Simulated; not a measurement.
Level of theory: DFT PBE, scalar-relativistic, plane waves, PAW. Settings: cutoff 420 eV, Γ-centred meshes spaced at most about 0.3 Å⁻¹, and about 0.25 Å⁻¹ or finer for metals (2π included), Gaussian smearing. Spin is collinear.

All energies are static (0 K, no zero-point motion).

Two forms of Mn3Al were relaxed alike.

A. (parallel moments up to 3.6 μB)

```
CELL_PARAMETERS angstrom
3.11835 0.00000 0.00000
0.00000 3.11835 0.00000
0.00000 0.00000 6.72019
ATOMIC_POSITIONS crystal
Mn 0.50000 0.00000 0.69329
Mn 0.00000 0.50000 0.69329
Al 0.50000 0.50000 0.38080
Mn 0.50000 0.50000 0.99558
```

B. (opposed, unequal moments (Mn +3.2, Mn -1.0 μB) on the magnetic atoms, averaged by element; signs in the order of the file 0 + + −)

```
CELL_PARAMETERS angstrom
4.28361 0.00000 0.00000
-2.14181 3.70972 0.00000
0.00000 0.00000 4.67672
ATOMIC_POSITIONS crystal
Al 0.00000 0.00000 0.50000
Mn 0.33333 0.66667 0.00000
Mn 0.66667 0.33333 0.00000
Mn 0.00000 0.00000 0.00000
```

Question: Which would you expect to be lower, and how large is the difference?

Answer: A is lower, by 126 meV/atom. A has space group P4mm (No. 99), 16.3 Å³/atom and no gap on its mesh; B has space group P6/mmm (No. 191), 18.6 Å³/atom and no gap. Counting all near atoms (those within 1.25 times the shortest distance at each site; a plus sign parts nearer from farther groups; a slash parts the counts of unlike sites), A has Mn 4+4/5+4, Al 5+4 and B has Mn 6/8, Al 2. Their magnetic states differ too, which can make part of the margin. The denser one is the lower, and pressure would at first widen the difference. Even the lower one lies +0.68 eV/atom against the reference forms of the elements (uncorrected), so neither is stable at this level. Both come from invented guesses. The lowest form computed isn't among them: it has the BiF3 (D0_3) type, space group Fm-3m (No. 225), 11.6 Å³/atom, is reached from a Materials Project cell and lies 0.72 eV/atom below the best shown.

The magnetic state reached may not be the lowest. Cells relaxed within their symmetry can be saddle points. Some candidate types were left out of the draw beforehand, so a known form may be missing.
